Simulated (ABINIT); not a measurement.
Write the native input for ABINIT 10.8.3 (patched build) that does the following.

```
Task                                            : band structure
Functional                                      : revPBE
Potentials or basis                             : JTH PAW PBE v2.0
Cutoff                                          : 463 eV
k mesh                                          : 8 × 8 × 4
Occupations                                     : fermi-dirac, width 0.05 eV
Spin                                            : no spin polarisation
Fine-grid cutoff                                : 925.187 eV
Exchange and correlation inside the PAW spheres : full angular mesh (pawxcdev 0, this build's default; the released program takes 1)
```

Crystal: HfTe2.

```
CELL_PARAMETERS angstrom
3.99240 0.00000 0.00000
-1.99620 3.45752 0.00000
0.00000 0.00000 7.03236
ATOMIC_POSITIONS crystal
Hf 0.00000 0.00000 0.00000
Te 0.66667 0.33333 0.75270
Te 0.33333 0.66667 0.24730
```

The cell is a database's computed one.

The input as run:

run.abi

```
# Datasets: ground state, then fixed potential
ndtset 2

# Pseudopotentials
pp_dirpath "./"
pseudos "Hf.GGA_PBE-JTH.xml, Te.GGA_PBE-JTH.xml"

# Structure
acell 7.5445428678 7.5445428679 13.2892395309
rprim
     1.0000000000     0.0000000000     0.0000000000
    -0.5000000000     0.8660254038     0.0000000000
     0.0000000000     0.0000000000     1.0000000000
ntypat 2
znucl 72 52
natom 3
typat 1 2 2
xred
     0.0000000000     0.0000000000     0.0000000000
     0.6666666667     0.3333333333     0.7526993500
     0.3333333333     0.6666666667     0.2473006500

# Plane-wave basis
ecut 17.0
pawecutdg 34.0

# Exchange and correlation
ixc 14

# Bands and occupations
occopt 3
tsmear 0.05 eV

# SCF cycle
nstep 100

# Output
iomode 3
prtwf 0
prteig 0
prtebands 0
prtden1 1
prtvha1 1
prtvclmb1 1
prtpot1 1

# Dataset 1
kptopt1 1
ngkpt1 8 8 4
nshiftk1 1
shiftk1 0.0 0.0 0.0
nband1 16
tolvrs1 1.0e-9

# Dataset 2: bands along G-M-K-G-A-L-H-A
iscf2 -2
getden2 1
nband2 20
nbdbuf2 2
tolwfr2 1.0e-12
kptopt2 -7
ndivsm2 5
prteig2 1
kptbounds2
     0.0000000000     0.0000000000     0.0000000000
     0.5000000000     0.0000000000     0.0000000000
     0.3333333333     0.3333333333     0.0000000000
     0.0000000000     0.0000000000     0.0000000000
     0.0000000000     0.0000000000     0.5000000000
     0.5000000000     0.0000000000     0.5000000000
     0.3333333333     0.3333333333     0.5000000000
     0.0000000000     0.0000000000     0.5000000000
```

Potentials or basis: JTH PAW PBE v2.0.

Command:

```bash
$ abinit run.abi > log 2>&1
```

Results of the run:

```
Largest force                                         : 0.270 eV/Å
Band gap on the k mesh                                : none (metal or under the smearing width)
Valence electrons inside the program's atomic spheres : Hf 9.34; Te 3.19
```

Caveat: the PAW data sets were made with another functional, which shifts forces and pressure a little; spin-orbit coupling is left out, which moves the levels of the heavy elements.

Run time: 91 s on 1 thread of Arm Neoverse V2, with other jobs on the host, peak memory 0.16 GiB.
